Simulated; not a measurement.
Input and command of a calculation (plane waves; scalar-relativistic PAW potentials unless the input names others):

```yaml
crystal:
  lattice:
    - [4.6294112731, -4.0855502189, -0.0091770362]
    - [4.6294112731, 4.0855502189, -0.0091770362]
    - [-0.0342585451, 0.0, 5.0295488591]
  atoms:
    - { symbol: P, position: [0.8512742797, 0.8512742797, 0.2375644293] }
    - { symbol: P, position: [0.1487257203, 0.1487257203, 0.7624355707] }
    - { symbol: P, position: [0.7191783959, 0.7191783959, 0.5855434286] }
    - { symbol: P, position: [0.2808216041, 0.2808216041, 0.4144565714] }
    - { symbol: P, position: [0.5015958456, 0.7783891987, 0.2493767515] }
    - { symbol: P, position: [0.2216108013, 0.4984041544, 0.7506232485] }
    - { symbol: P, position: [0.4984041544, 0.2216108013, 0.7506232485] }
    - { symbol: P, position: [0.7783891987, 0.5015958456, 0.2493767515] }
basis:
  ecutwfc: 420
kpoints:
  mp_grid: { grid: [6, 6, 6] }
hamiltonian:
  xc: pbesol
scf:
  occupations: { method: gaussian, width: 0.05 }
  max_iter: many
output:
  forces: true
  eigenvalues: true
  stress: true
```

```bash
dft run input.yaml --threads 2 --pin off --max-ram 5120MiB --backend cpu --events-out ev --progress --plain --runs-dir out
```

**Question.** What is wrong with this input?

**Answer.** The program refuses it, because of a value of the wrong type (scf.max_iter: not typed → "many"). Without that key it is accepted.

Abridged log:
```
Error: YAML parse error: error: line 23 column 13: invalid u64
  --> <input>:23:13
   |
21 | scf:
22 |   occupations: { method: gaussian, width: 0.05 }
23 |   max_iter: many
   |             ^ invalid u64
24 | output:
25 |   forces: true
   |
```